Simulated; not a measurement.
NaMoO₂ (R-3m): anisotropy by the force theorem

Theory: DFT, PBE, PAW with the program's default frozen-core files, scalar-relativistic.

Command: `dft run input.yaml --threads 2 --pin off --max-ram 6144MiB --backend cpu --events-out ev --progress --plain --runs-dir out`

```yaml
crystal:
  lattice:
    - [1.616775398, 0.9334457113, 5.2193168099]
    - [-1.616775398, 0.9334457113, 5.2193168099]
    - [0.0, -1.8668914225, 5.2193168099]
  atoms:
    - { symbol: Na, position: [0.5, 0.5, 0.5] }
    - { symbol: Mo, position: [0.0, 0.0, 0.0], spin: 0.3 }
    - { symbol: O, position: [0.26510395, 0.26510395, 0.26510395] }
    - { symbol: O, position: [0.73489605, 0.73489605, 0.73489605] }
magnetization:
  spin_polarized: true
kpoints:
  mp_grid: { grid: [8, 8, 8] }
scf:
  occupations: { method: fermi_dirac, width: 0.05 }
  lower_state_search: "off"
hamiltonian:
  xc: pbe
  pseudopotentials: { kind: paw }
output:
  eigenvalues: false
  eigenstates:
    nscf_kmesh: { grid: [12, 12, 12] }
    top_band: c45
    magnetocrystalline_anisotropy:
      directions: [[0.0, 0.0, 1.0], [1.0, 0.0, 0.0], [0.8660254, 0.5, 0.0]]
```

Output:

```
settings of this run that can trade accuracy for cost: output.eigenvalues: false. Do not mix this run's numbers with those of runs without the same settings; the input reference describes each key
basis.fft_grid_basis auto: the FFT boxes are laid along the combinations [[1, 0, -1], [0, 1, -1], [0, 0, 1]] of the cell's own vectors, 3.234, 3.234 and 5.543 Å long. The dense box has 24×24×40 points. Along the cell's own vectors, as sized, it would have 40×40×40, 2.78 times as many. Of the 12 symmetry operations that the crystal satisfies within crystal.symmetry.tolerance (time reversal apart; o …
Engine: dft
Pseudopotentials: kind: paw
Pseudopotential: Na, paw, valence charge 9, recommended cutoff 420 eV (normal), Na.paw
Pseudopotential: Mo, paw, valence charge 14, recommended cutoff 420 eV (normal), Mo.paw
Pseudopotential: O, paw, valence charge 6, recommended cutoff 420 eV (normal), O.paw
Functional definition: PBE
  parameter kappa = 0.804
  parameter beta = 0.06672455060314922
  exchange = pbe_x(kappa = kappa, mu = beta*pi^2/3)
  correlation = pbe_c(beta = beta)
Crystal: 4 atoms, lattice volume = 47.261 Å³
Basis set: ecut = 420 eV, 923 PW (Γ), FFT grids on a1−a3, a2−a3, a3
Bands: 22, of which v1, the nominal top of the filled ones, is band 18 counted from 1 (17 counted from 0)
Symmetry: 12 space group operations
Space group: R-3m (ITA 166), of the structure as read, at distance tolerance 3.6e-5 Å
Magnetic group: BNS 166.97 (UNI 1327), of the structure as read, at distance tolerance 3.6e-5 Å
k-points: 65 of 512
Non-local potential: Na, projectors of the file, l = 0: 3, l = 1: 2, l = 2: 1
Non-local potential: Mo, projectors of the file, l = 0: 3, l = 1: 2, l = 2: 2, l = 3: 1
Non-local potential: O, projectors of the file, l = 0: 2, l = 1: 2, l = 2: 1
PAW form: soft (Blöchl's): semilocal exchange-correlation on the pseudo side does not see the compensation charge
PAW one-centre angular grid: Na, 110 points (default); XC on 64 Gauss nodes
PAW one-centre angular grid: Mo, 590 points (default); XC on 64 Gauss nodes
PAW one-centre angular grid: O, 110 points (default); XC on 64 Gauss nodes
Initial density: superposition of atomic densities (chi_scale 0.1, normalization cell, long waves kept (reshape's long-wave potential 0.17 eV rms))
Starting moments: Σ|m| = 0.3 μB on 1 of 4 sites
Initial wavefunctions: pseudopotential atomic-orbital guess
Functional: x = pbe(κ = 0.804, μ = 0.2195149727645171), c = pbe(β = 0.06672455060314922)
SCF iter   1: F=—  HF=-7581.215705 eV  |F-HF|=—  |Δ(HF+E_count)|=         —  Δρ=6.43e-2 (↑6.43e-2 ↓5.77e-2)  dr2=1.41e1  dr2_m=1.74e-2  M=0.164 μB ∫|m|=0.165 μB  β_m=0.30  ethr=3.10e-3  ⟨swp⟩=5.6  Hψ=11102  notcnv=0
preconditioner: auto → Kerker (q_TF=auto, 2.595 Å⁻¹)  [metal: Δε(μ)=0.009 eV  Ē_g=11.291 eV  σ=0.050 eV  W_gap=0.04  n_scr=16 (ndim 8)  ℏωp=23.5 eV  f_vac=0.000  D(μ)=2.71/eV (n_scr^D=28)]
spin=Collinear: Kerker preconditioning applied to the charge; magnetization (m = ρ↑ − ρ↓) channel mixes plain (no charge-response kernel on spin).
[...]
SCF iter  27: F=-7577.897692 eV  HF=-7577.897692 eV  |F-HF|=9.94e-9  |Δ(HF+E_count)|=   2.16e-6  Δρ=7.43e-6 (↑7.43e-6 ↓6.09e-6)  dr2=5.56e-9  dr2_m=1.77e-8  M=0.575 μB ∫|m|=0.618 μB  β_m=0.98  ethr=2.86e-10  ⟨swp⟩=5.6  Hψ=11711  notcnv=0
iter 28 did not close the SCF: its close was put off for a magnetic moment that had not settled (scf_convergence_deferred on its scf_iter line)
[...]
Magnetocrystalline anisotropy: 64 of 189 k-points coupled
Magnetocrystalline anisotropy: 128 of 189 k-points coupled
Magnetocrystalline anisotropy: 189 of 189 k-points coupled
SCF converged after 29 iterations
Magnetization: 0.5748 μB (17.7874 up, 17.2126 down)
Absolute magnetization: 0.6196 μB (∫|ρ↑−ρ↓|, with the PAW one-centre terms)
Spin contamination: 0.0254 ħ² per cell (⟨S²⟩ above its minimum at these occupations)
Per-site moments (μB) at R_I (Å): [(-4.6569721212068095e-5, 0.9986393904351114), (0.3317972997046749, 0.8872699039635176), (0.03700769072247668, 0.8872699039635176), (0.03700769072247663, 0.8872699039635178)]
Free energy (F): -7577.897692 eV
Harris-Foulkes:  -7577.897692 eV  (|F-HF|=5.09e-11)
Internal energy: -7577.875436 eV  (E = F + TS)
E sigma→0 (E₀):  -7577.886564 eV
Entropy (-TS):   -0.022256 eV (-5.564 meV/atom)
Fermi energy:    12.288178 eV
--- Per-component energies (eV) ---
  E_band       = -314.411864
  E_kinetic    = 910.297070
  E_local      = -2779.266736  (includes V_loc(G=0)·N_el)
  E_nonlocal   = 355.173818
  E_hartree    = 959.837266
  E_xc         = -369.034660
  E_vxc        = -466.080377  (∫ρ·V_xc dr)
  E_paw        = -3780.086759  (= ΣΔE_a)
  E_vpaw       = -254.214819  (= ΣTr[D̂ρ^β])
  E_aug_tail   = 0.004811  (compensation charges beyond the density's cutoff)
  E_ewald      = -2874.800245
  E_smearing   = -0.022256  (= −TS)
  E_closure    = 0.000000  (closes the sum)
  Σ components = -7577.897692   (vs F -7577.897692, Δ=0.00e0)
--- Band table (eV; the first three rows and the last of 130) ---
  k-point 0 ↑: bands = ["-49.9925", "-40.2279", "-24.0711", "-24.0711", "-23.9121", "-12.2077", "-12.1023", "-12.1023", "-8.1959", "-6.9162", "4.5922", "5.2672", "5.2672", "8.0848", "8.1032", "8.1032", "11.1281", "11.1281", "12.6318", "13.6669", "15.3941", "15.3941"]
  k-point 1 ↑: bands = ["-49.9877", "-40.2265", "-24.1279", "-24.0827", "-23.8999", "-12.2008", "-12.1258", "-12.1065", "-8.0492", "-7.0032", "4.8143", "5.2742", "5.4043", "7.4057", "7.8504", "8.1519", "11.2333", "11.4449", "12.7139", "14.1069", "15.0705", "15.3682"]
  k-point 2 ↑: bands = ["-49.9759", "-40.2231", "-24.2625", "-24.1105", "-23.8704", "-12.1871", "-12.1765", "-12.1165", "-7.7219", "-7.1756", "5.0657", "5.6452", "5.6990", "6.2621", "7.4610", "8.1091", "11.3047", "11.9957", "12.6807", "14.1783", "15.3777", "16.0833"]
  k-point 64 ↓: bands = ["-49.6759", "-40.2281", "-23.7199", "-23.6461", "-23.6461", "-12.2286", "-12.1024", "-12.1024", "-7.9536", "-7.0365", "5.3972", "5.4310", "5.4310", "6.9456", "8.0949", "8.0949", "11.7252", "11.7252", "12.5417", "15.6269", "15.6269", "15.6883"]
settings of this run that can trade accuracy for cost: output.eigenvalues: false. Do not mix this run's numbers with those of runs without the same settings; the input reference describes each key
```

magnetocrystalline_anisotropy.tsv:

```
# direction_x	direction_y	direction_z	energy_mev	energy_tetrahedra_mev	beyond_first_order_mev	atom_0_mev	atom_1_mev	atom_2_mev	atom_3_mev	spread_mev	spread_tetrahedra_mev	orbital_0_along_direction_mub	orbital_1_along_direction_mub	orbital_2_along_direction_mub	orbital_3_along_direction_mub
# format = dft-magnetocrystalline-anisotropy/3
# nscf_kmesh_grid = 12 12 12
# nscf_kmesh_shift = 0 0 0
# n_bands = 63
# occupation_method = fermi_dirac
# smearing_width_ev = 0.05
# xc_rung = gga
# a1_ang = 1.6168 0.93345 5.2193
# a2_ang = -1.6168 0.93345 5.2193
# a3_ang = 0 -1.8669 5.2193
# atom = 0 Na 0.5 0.5 0.5
# atom = 1 Mo 0 0 0
# atom = 2 O 0.2651 0.2651 0.2651
# atom = 3 O 0.7349 0.7349 0.7349
# kernel_functional = own
# kernel_scale = 1.3271
# goldstone_residual = 0.039995
# bands_end_over_fermi_ev = 44.33
# easy_direction_run = 0
# easy_direction_tetrahedra = 0
0	0	1	0	0	0.0092546	0	0	0	0	0	0	3.4416e-05	-0.11913	-0.0023987	-0.0023987
1	0	0	1.2419	2.041	0.0033927	-0.00026647	1.2446	0.014691	0.014691	0.24171	0.47576	-0.00012264	-0.022437	0.00052666	0.00052666
0.86603	0.5	0	1.2419	2.0394	0.0033999	-0.00026647	1.2446	0.014691	0.014691	0.24173	0.47447	-0.00012264	-0.022437	0.00052668	0.00052668
```

Site moments (μB): Na1 0.00, Mo2 0.33, O3 0.04, O4 0.04. Cell moment 0.57 μB.

The magnetic group in the log treats spin as a scalar label, without spin–orbit coupling.

The runs typed with the search for lower states off end where their start leads. The magnetic state is the one that this cell and start allow. It needn't be the compound's measured order, which may need a larger cell or be absent.

It took 72 s on 2 threads of Intel(R) Xeon(R) Platinum 8488C (Sapphire Rapids), with other jobs on the host, peak memory 0.77 GiB.
